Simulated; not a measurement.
What DFT gives for LuVO₄

```
CELL_PARAMETERS angstrom
-3.57150 3.57150 3.19116
3.57150 -3.57150 3.19116
3.57150 3.57150 -3.19116
ATOMIC_POSITIONS crystal
Lu 0.87500 0.12500 0.75000
Lu 0.12500 0.87500 0.25000
V 0.62500 0.37500 0.25000
V 0.37500 0.62500 0.75000
O 0.64670 0.20880 0.43790
O 0.20880 0.27090 0.56210
O 0.27090 0.20880 0.06210
O 0.20880 0.64670 0.93790
O 0.35330 0.79120 0.56210
O 0.79120 0.35330 0.06210
O 0.72910 0.79120 0.93790
O 0.79120 0.72910 0.43790
```

Level: PBE, with U_eff = 5.93 eV on V d (all-electron-ortho-atomic projectors), collinear spin; 420 eV; 4×4×4 Γ-centred mesh; fermi-dirac occupations (width 0.0164 eV); the program, fixed geometry.

The state carries no moments; the state need not be the lowest.

**Band edges.** Within 0.7 eV of the edges, the states project mainly on O p (94 %) below the gap and on V d (69 %) and O p (18 %) above it.
**Contacts.** V–O at 1.71 Å: least valence density 1.36 e/Å³ and ELF 0.36 there. Lu–O at 2.29 Å: least valence density 0.39 e/Å³ and ELF 0.13 there. Both are smooth PAW fields, read partly inside the augmentation spheres.
**Charges.** Bader charges in e: Lu +2.25, V +2.30, O -1.14. In the mean V gives up most and O takes most.
**Electronic structure.** The gap is 3.14 eV, direct at the points sampled.
**Stress.** The pressure is -1.8 GPa (compression positive), so with the atoms held at these fractions the cell would first shrink; the forces are large, so a full relaxation may end otherwise.
**Forces.** The largest is on O5 (and as large on other atoms): 0.95 eV/Å, components (0.00, 0.49, -0.82). It makes 159° with the line to a nearest neighbour, V3 at 1.71 Å, pointing away from it.

Origin: a database entry at a rescaled volume. Caveats: the input typed no starting moments.

Run time: the run behind this (12 atoms in its input) needed 61 s on 2 threads (processor not recorded). The program was a development build.
